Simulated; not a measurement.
**Ca₃SnO (Pm-3m)**

Computed with DFT PBE, scalar-relativistic, plane waves, PAW.

Cutoff 420 eV; k points 8×8×8 on the computed 5-atom cell (Γ-centred); Gaussian smearing, width 0.10 eV; no spin polarisation.

The structure is relaxed at this level of theory with its symmetry kept. Whether it is the stable form of this composition wasn't checked.

```cif
data_structure
_symmetry_space_group_name_H-M 'P 1'
_symmetry_Int_Tables_number 1
_cell_length_a 4.8437
_cell_length_b 4.8437
_cell_length_c 4.8437
_cell_angle_alpha 90.000
_cell_angle_beta 90.000
_cell_angle_gamma 90.000
_cell_volume 113.64
loop_
_atom_site_label
_atom_site_type_symbol
_atom_site_fract_x
_atom_site_fract_y
_atom_site_fract_z
_atom_site_occupancy
Ca1 Ca 0.00000 0.50000 0.50000 1
Ca2 Ca 0.50000 0.00000 0.50000 1
Ca3 Ca 0.50000 0.50000 0.00000 1
Sn1 Sn 0.00000 0.00000 0.00000 1
O1 O 0.50000 0.50000 0.50000 1
```

```
Space group                                                       : Pm-3m (No. 221)
Volume per atom                                                   : 22.73 Å³
Formation energy from the elements' standard states (uncorrected) : -1.623 eV/atom
Kohn–Sham band gap                                                : zero, with almost no states at the Fermi level
Density of states at the Fermi level                              : 0.01 states/eV per cell (so small that it hangs on the mesh: a semimetal, or crossings between mesh points)
Bader charges (e)                                                 : Ca (3 in the cell) 1.30, Sn (1 in the cell) -2.38, O (1 in the cell) -1.53
```

Timing: 4 timed runs behind this needed 4 to 73 s of wall time each, on one thread of Intel Xeon Platinum 8488C (Sapphire Rapids), where recorded. Of these: PBE single point, 73 s. Launch command of the longest: `dft run input.yaml --threads 1 --pin off --max-ram 2560MiB --backend cpu --events-out ev --progress --plain --runs-dir out`. Some hosts were shared, so the times are rough. The program was a development build.
